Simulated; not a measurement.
## NiH₂O₂

Computed with an electronic-structure code (plane waves, PAW, 420 eV cutoff): PBE with spin–orbit coupling, two-component spinors, 8×8×6 k-mesh, Gaussian smearing of 0.05 eV; PAW files: the program's generated set soft_2.

```xyz
5
Lattice="3.1734 0.0000 0.0000 -1.5867 2.7482 0.0000 0.0000 0.0000 4.6927" Properties=species:S:1:pos:R:3 pbc="T T T"
Ni    0.0000    0.0000    0.0000
H     0.0000    1.8321    1.9702
H     1.5867    0.9161    2.7225
O     0.0000    1.8321    0.9976
O     1.5867    0.9161    3.6951
```

The chain of runs began from a measured cell (COD), expanded in volume. The relaxed cell keeps the space group but stands far from the database's in volume, proportions or bond lengths, so the results may not describe the measured structure. The database's entry of this formula in the relaxed cell's space group, P-3m1, has axes of 3.127 × 3.127 × 4.606 Å and 7.80 Å³/atom (2018), the relaxed one 3.173 × 3.173 × 4.693 Å and 8.19.

Magnetic state: ferromagnetic, site spin moments Ni 1.60; H 0.12; O 0.27 μB, along [001] (Cartesian), which lowers the symmetry.

The run above is the reference. The same cell was run again with other input settings; several of them aren't fit for production, so the rows show the settings' effect and aren't properties of the material.

```tsv
keys changed	outcome	ΔE (meV/atom)	P (GPa)	gap on the mesh (eV)	cell moment (μB)	largest force component (eV/Å)	SCF iterations	rough core-seconds	new warnings
none (reference)	converged	0.0	0.0	1.18	1.99	0.003	–	–	–
kpoints.mp_grid.grid: [8, 8, 6] → [3, 3, 2]; scf.occupations.width: 0.05 → null; scf.occupations.method: "gaussian" → "tetrahedron"; scf.lower_state_search: "standard"	converged	5.6	0.1	1.26	1.99	0.021	13	10	band table not solved further; tetrahedron derivatives may miss energy slope
scf.eigensolver.kind: "davidson"; basis.precision: "f64"	converged	0.0	0.0	1.18	1.99	0.003	14	50	–
basis.ecutrho_ratio: 4 → 6; scf.occupations.method: "gaussian" → "cold"; scf.occupations.width: 0.05 → 0.3	converged	0.0	0.0	1.18	1.99	0.003	17	60	–
```

These changes also left energy (to 0.1 meV/atom), pressure, gap, moment and forces as in the reference: scf.occupations.width: 0.05 → null; scf.occupations.method: "gaussian" → "tetrahedron_uncorrected" | scf.occupations.width: 0.05 → 0.025 | basis.xc_grid: 3.

ΔE is the energy with the smearing extrapolated to zero. It is left out where the change alters the Hamiltonian or the spin treatment. The varied runs start from atomic densities (corrected by the program's trained start where that serves), with the default search for lower states unless a row changes it, while the reference went on from a saved state, so a magnet may end in another state whatever the setting.

(1) What happens with these changes: scf.mixing.preconditioner: "none"; kpoints.mp_grid.grid: [8, 8, 6] → [4, 4, 3]?

(2) What happens with these changes: scf.eigensolver.kind: "davidson"; kpoints.mp_grid.grid: [8, 8, 6] → [10, 10, 8]?

Answers:

(1) outcome converged, ΔE (meV/atom) 0.9, P (GPa) 0.0, gap on the mesh (eV) 1.21, cell moment (μB) 1.99, largest force component (eV/Å) 0.008, SCF iterations 15, rough core-seconds 12.

(2) outcome converged, ΔE (meV/atom) 0.0, P (GPa) 0.0, gap on the mesh (eV) 1.15, cell moment (μB) 1.99, largest force component (eV/Å) 0.003, SCF iterations 14, rough core-seconds 90.

1 further run (cut off, refused for memory, with changed atoms or starts, or in doubt) is left out.

Of the reference: Semilocal functionals underestimate band gaps, commonly by a third or more. Site moments are of spin, integrated over Gaussian weights of 0.5 Å, which gives about a tenth less on f atoms than spheres do. No antiparallel order was tried.

Hardware for the timed runs behind this: 4 threads of Arm Neoverse V2. The hosts were shared, and the program was a development build.
